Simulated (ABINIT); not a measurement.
The system is CdO2.

```
Cd O
1.0
     3.47623    0.00000    0.00000
    -1.73811    3.01050    0.00000
     0.00000    0.00000    4.14808
Cd O
1 2
Direct
  0.00000 0.00000 0.00000
  0.33333 0.66667 0.24422
  0.66667 0.33333 0.75578
```

The cell comes from a database or a generator and needn't be the stable form of this composition.

| Item | Value |
| --- | --- |
| Program | ABINIT 10.8.3 (patched build) |
| Task | relaxation of cell and atoms |
| Functional | PBEsol |
| Potentials or basis | JTH PAW PBE v2.0 |
| Cutoff | 626 eV |
| k mesh | 9 × 9 × 7 |
| Occupations | fermi-dirac, width 0.05 eV |
| Spin | no spin polarisation |

At the start: pressure -10.7 GPa; volume 14.47 Å³/atom.

Task: How do energy, volume and symmetry change on relaxing?

Result: Over 12 steps the energy falls by 108.5 meV/atom and the volume is 11.66 Å³/atom (-19.4 %); space group P-3m1 (No. 164, to 0.05 Å).

The path:
```
step  energy change (eV)  largest force (eV/Å)  pressure (GPa)  volume (Å³)
   1              0.0000                0.3224          -10.68        43.41
   2             -0.0955                0.1378           -8.24        42.01
   3             -0.1858                0.4752            1.56        38.14
   4             -0.1940                0.3622           -0.49        38.66
   5             -0.2038                0.3209           -1.44        38.72
   6             -0.2676                0.1015           -5.15        37.85
   7             -0.2976                0.0262           -4.45        36.31
   8             -0.3134                0.0668           -2.03        35.57
   9             -0.3188                0.1647            0.29        35.03
  10             -0.3196                0.1523            0.38        34.98
  11             -0.3252                0.0202            0.34        34.89
  12             -0.3254                0.0001            0.05        34.98
```

Final structure:
```
CELL_PARAMETERS angstrom
3.35369 0.00000 0.00000
-1.67685 2.90438 0.00000
0.00000 0.00000 3.59129
ATOMIC_POSITIONS crystal
Cd 0.00000 0.00000 0.00000
O 0.33333 0.66667 0.28183
O 0.66667 0.33333 0.71817
```

Caveat: the volume moved by over 15 %; the PAW data sets were made with another functional, which shifts forces and pressure a little.

Run time: the PBEsol cell relaxation behind this (3 atoms in its input) took 14 min (wall time) on one thread of Arm Neoverse V2. Launch command: `abinit run.abi > log 2>&1`. The host was shared with other jobs.
